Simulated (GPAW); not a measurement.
Input of a GPAW 26.7.0 run:

Contents of run.py:

```python
from ase import Atoms
from ase.dft.bandgap import bandgap
from ase.io import write
from gpaw import GPAW, PW

atoms = Atoms(['Ca', 'Ca', 'Cl', 'Cl', 'Cl', 'Cl'],
              cell=[[6.40523845, 0.0, 0.0],
                    [0.0, 6.40523845, 0.0],
                    [0.0, 0.0, 4.18432545]],
              scaled_positions=[[0.0, 0.0, 0.0],
                                [0.5, 0.5, 0.5],
                                [0.19679613, 0.80320387, 0.5],
                                [0.30320387, 0.30320387, 0.0],
                                [0.80320387, 0.19679613, 0.5],
                                [0.69679613, 0.69679613, 0.0]],
              pbc=True)

calc = GPAW(mode=PW(600),
            xc='TB09',
            kpts={'size': (4, 4, 6), 'gamma': True},
            occupations={'name': 'fermi-dirac', 'width': 0.05},
            nbands=40,
            convergence={'density': 1e-05, 'energy': 1e-05},
            eigensolver='cg',
            maxiter=150,
            txt='gpaw.txt')
atoms.calc = calc
energy = atoms.get_potential_energy()
calc.write('gs.gpw')
write('result.traj', atoms)
print('Fermi level:', round(calc.get_fermi_level(), 4), 'eV')
print(f'Gap: {bandgap(calc)[0]:.4f} eV, direct: {bandgap(calc, direct=True)[0]:.4f} eV')
```

Potentials or basis: GPAW PAW data sets for LDA (gpaw-data 1.2.1), pw.

Command:

```bash
$ OMP_NUM_THREADS=1 python run.py
```

**Question.** Estimate the band gap on the k mesh.

**Answer.** 6.64 eV, direct.

Caveat: a model potential gives levels but no total energy. A k mesh can miss the band edges.

Time and hardware: a run of the TB-mBJ single point behind this (6 atoms in its input) took 4.6 min on one thread of AMD EPYC 9R45 (Zen 5). The host was shared, so the time is rough.
